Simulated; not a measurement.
The system is LaSi3Rh.

```
CELL_PARAMETERS angstrom
-2.13487 2.13487 4.93463
2.13487 -2.13487 4.93463
2.13487 2.13487 -4.93463
ATOMIC_POSITIONS crystal
La 0.99950 0.99950 0.00000
Rh 0.65453 0.65453 0.00000
Si 0.76202 0.26202 0.50000
Si 0.26202 0.76202 0.50000
Si 0.41193 0.41193 0.00000
```

The cell is a database's computed one.

Base run:

* Program: an electronic-structure code
* Functional: BLYP
* Potentials or basis: built-in PAW
* Cutoff: 420 eV
* Density cutoff: 1680 eV
* k mesh: 9 × 9 × 9
* Occupations: fermi-dirac, width 0.05 eV
* Spin: no spin polarisation

Its results: band gap on the k mesh none (metal or under the smearing width); pressure 7.6 GPa; largest force 0.100 eV/Å.

Q: The run is repeated on the same cell with these changes: functional from BLYP to r2SCAN; cutoff from 420 eV to 500 eV; density cutoff from 1680 eV to 2000 eV. What comes out?

A: Band gap on the k mesh none (metal or under the smearing width); pressure 0.1 GPa; largest force 0.024 eV/Å.

Caveats: the PAW data sets come from PBE, with cores solved anew for the run's functional, which leaves a small shift of forces and pressure; the potentials were made for another functional, which shifts forces and pressure (some runs); the magnetic or orbital state may not be the lowest (some runs).

Not every run made on this cell is shown here.

Wall times with 5 atoms in the input: BLYP band structure, 8.2 s; r2SCAN band structure, 15 s. They ran on 2 threads of AMD EPYC 9R45 (Zen 5). Launch command: `dft run input.yaml --threads 2 --pin off --max-ram 5632MiB --backend cpu --events-out ev --progress --plain --runs-dir out`. Each time covers all that its run computed. The hosts were shared with other jobs. The program was a development build.
